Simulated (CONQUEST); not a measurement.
Crystal: Sr2CuO3.

```
Sr Cu O
1.0
     3.48500    0.00000    0.00000
     0.00000    3.91200    0.00000
     0.00000    0.00000   12.68800
Sr Cu O
4 2 6
Direct
  0.00000 0.50000 0.35240
  0.50000 0.00000 0.85240
  0.00000 0.50000 0.64760
  0.50000 0.00000 0.14760
  0.00000 0.50000 0.00000
  0.50000 0.00000 0.50000
  0.00000 0.00000 0.00000
  0.50000 0.50000 0.50000
  0.00000 0.50000 0.15400
  0.50000 0.00000 0.65400
  0.00000 0.50000 0.84600
  0.50000 0.00000 0.34600
```

- Program: CONQUEST 1.3
- Task: single point
- Functional: PBE
- Potentials or basis: PseudoDojo NC PBE, DZP, grid cutoff 150 Ha
- k mesh: 8 × 7 × 2
- Occupations: fermi-dirac, width 0.05 eV
- Spin: no spin polarisation

On this cell: pressure 4.6 GPa; largest force 0.286 eV/Å; band gap on the k mesh none (metal or under the smearing width).

The same run follows on a disturbed copy (atoms moved at random, drawn with an rms of 0.05 Å):

```
Sr Cu O
1.0
     3.48500    0.00000    0.00000
     0.00000    3.91200    0.00000
     0.00000    0.00000   12.68800
Sr Cu O
4 2 6
Direct
  0.49330 0.99530 0.85319
  0.99330 0.49530 0.35319
  0.00458 0.50915 0.64728
  0.50457 0.00915 0.14728
  0.49981 0.99276 0.49694
  0.99981 0.49276 0.99694
  0.01030 0.00063 0.00229
  0.51030 0.50063 0.50229
  0.49717 0.99955 0.65377
  0.99717 0.49955 0.15377
  0.00491 0.49648 0.84498
  0.50491 0.99648 0.34498
```

Problem. What changes?

Solution. The energy (extrapolated to zero smearing) moves by +5.7 meV/atom; pressure 4.9 GPa; largest force 0.853 eV/Å; band gap on the k mesh none (metal or under the smearing width).

Forces on the atoms (eV/Å):
```
Sr   0.227  0.049 -0.013
Sr   0.227  0.049 -0.013
Sr  -0.047 -0.248 -0.104
Sr  -0.047 -0.248 -0.104
Cu   0.064  0.510  0.681
Cu   0.064  0.510  0.681
O   -0.182 -0.388 -0.366
O   -0.182 -0.388 -0.366
O    0.036  0.055  0.120
O    0.036  0.055  0.120
O   -0.098  0.039 -0.334
O   -0.098  0.039 -0.334
```

Stress tensor (GPa, compression positive):
```
 4.30  0.05 -0.12
 0.05  5.59 -0.12
-0.12 -0.12  4.73
```

Caveats: the box holds several primitive cells, so bands are folded and the points are those of the box's own zone; the basis of atomic orbitals isn't converged, which shifts pressures, moduli and gaps; the run has no spin polarisation; semilocal functionals often make such compounds metallic where correlation or magnetic order opens a gap, which also shifts bond lengths.

Two timed runs behind this (PBE single point) took 13 min of wall time each, on one thread of AMD EPYC 7B13 (Zen 3). Launch command: `OMP_NUM_THREADS=1 Conquest`. The hosts were shared with other jobs.
